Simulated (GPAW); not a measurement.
Crystal: TiC.

```xyz
2
Lattice="0.0000 2.1657 2.1657 2.1657 0.0000 2.1657 2.1657 2.1657 0.0000" Properties=species:S:1:pos:R:3 pbc="T T T"
Ti    0.0000    0.0000    0.0000
C     2.1657    2.1657    2.1657
```

The cell is a database's computed one.

```yaml
Program: GPAW 26.7.0
Task: relaxation of cell and atoms
Functional: PBEsol
Dispersion: D3(BJ)
Potentials_or_basis: PAW data sets generated in the run's folder for this functional
Cutoff: 800 eV
Basis: pw
k_mesh: 11 × 11 × 11
Occupations: fermi-dirac, width 0.05 eV
Spin: no spin polarisation
```

At the start: pressure -12.4 GPa; volume 10.16 Å³/atom.

Problem. Where does the relaxation end?

Solution. Over 4 steps the energy falls by 17.5 meV/atom and the volume is 9.68 Å³/atom (-4.7 %); space group Fm-3m (No. 225, to 0.05 Å).

Step by step:
```tsv
step	energy change (eV)	largest force (eV/Å)	pressure (GPa)	volume (Å³)
1	0.0000	0.0000	-12.38	20.32
2	-0.0208	0.0000	-8.32	19.98
3	-0.0349	0.0000	0.45	19.33
4	-0.0350	0.0000	-0.01	19.36
```

Final structure:
```xyz
2
Lattice="0.0000 2.1313 2.1313 2.1313 0.0000 2.1313 2.1313 2.1313 0.0000" Properties=species:S:1:pos:R:3 pbc="T T T"
Ti    0.0000    0.0000    0.0000
C     2.1313    2.1313    2.1313
```

Caveat: the real-space grid changes only in steps as the cell moves; pairwise dispersion overbinds metals, which lowers pressure and volume.

The PBEsol+D3(BJ) cell relaxation behind this (2 atoms in its input) took 48 s of wall time on one thread of Arm Neoverse V2. The host was shared, so the time is rough.
